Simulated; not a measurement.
MnI2:

```
CELL_PARAMETERS angstrom
4.16000 0.00000 0.00000
-2.08000 3.60267 0.00000
0.00000 0.00000 6.82000
ATOMIC_POSITIONS crystal
I 0.66667 0.33333 0.75000
I 0.33333 0.66667 0.25000
Mn 0.00000 0.00000 0.00000
```

```yaml
Program: an electronic-structure code
Task: single point
Functional: PBE
Potentials_or_basis: all-electron LAPW, scalar-relativistic
Cutoff: 207 eV (chosen from the basis error)
Basis_error_allowed: 0.001 eV/atom
k_mesh: 7 × 7 × 4
Occupations: fermi-dirac, width 0.05 eV
Spin: collinear spin, ferromagnetic start
Starting_moments: "[0.0, 0.0, 4.0] μB"
```

On this cell: pressure -0.5 GPa; largest force 0.383 eV/Å; net moment 5.00 μB per cell; site moments I +0.12; Mn +4.57 μB; band gap on the k mesh 1.18 eV, indirect (least direct gap 1.32 eV).

The same run follows on a disturbed copy (atoms moved at random, drawn with an rms of 0.05 Å):

```
I Mn
1.0
     4.16000    0.00000    0.00000
    -2.08000    3.60267    0.00000
     0.00000    0.00000    6.82000
I Mn
2 1
Direct
  0.66338 0.33990 0.74305
  0.33327 0.66120 0.25133
  0.99716 0.00725 0.99994
```

Question: What does the disturbed cell give?

Answer: The energy moves by +9.4 meV/atom; pressure -0.8 GPa; largest force 0.568 eV/Å; net moment 5.00 μB per cell; site moments I +0.11; Mn +4.57 μB; band gap on the k mesh 1.17 eV, indirect (least direct gap 1.32 eV).

Forces on the atoms (eV/Å):
```
I    0.015 -0.014  0.567
I   -0.034  0.045 -0.476
Mn   0.019 -0.031 -0.091
```

Stress tensor (GPa, compression positive):
```
-0.65 -0.02 -0.08
-0.02 -0.69  0.11
-0.08  0.11 -1.07
```

Caveats: spin-orbit coupling is left out, which moves the levels of the heavy elements; an odd mesh through Γ misses points on the zone boundary, where band edges often lie; the cell's inner coordinates are idealised or old, which leaves forces on the atoms; this functional lacks dispersion, which binds the layers, so the pressure and a relaxed spacing across them are unreliable (some runs).

Time and hardware: of two timed runs behind this (PBE single point; inputs of 3 atoms), the shorter took 13 s of wall time and the longer 61 s, on 4 threads of Intel Xeon Platinum 8375C (Ice Lake). Launch command: `dft run input.yaml --threads 4 --pin off --max-ram 12288MiB --backend cpu --events-out ev --progress --plain --runs-dir out`. The hosts were shared, and the program was a development build.
